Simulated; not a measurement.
## Structure optimisation: scandium, hcp

Level of theory: DFT, BLYP, plane waves (420 eV) with PAW, scalar-relativistic. The PAW files were generated under PBE, with cores re-solved for the functional.

k-point mesh 11×11×6, Fermi-Dirac smearing 0.1 eV, no spin polarisation. Cell and atoms relax.

Starting structure:

```yaml
crystal:
  lattice:
    - [3.30900, 0.00000, 0.00000]
    - [-1.65450, 2.86568, 0.00000]
    - [0.00000, 0.00000, 5.27330]
  atoms:
    - { symbol: Sc, position: [0.33333, 0.66667, 0.25000] }
    - { symbol: Sc, position: [0.66667, 0.33333, 0.75000] }
```

Question: What cell does the relaxation end in?

Answer: P6_3/mmc with a = 3.339 Å, c = 5.194 Å (c/a = 1.556); 25.08 Å³ per atom against 25.00 at the start (0.3 %).

Question: How much energy does the relaxation gain?

Answer: 2.0 meV per atom.

A run of the BLYP relaxation behind this (2 atoms in its input) needed 2.6 s of wall time on 4 threads (processor not recorded). The program was a development build.
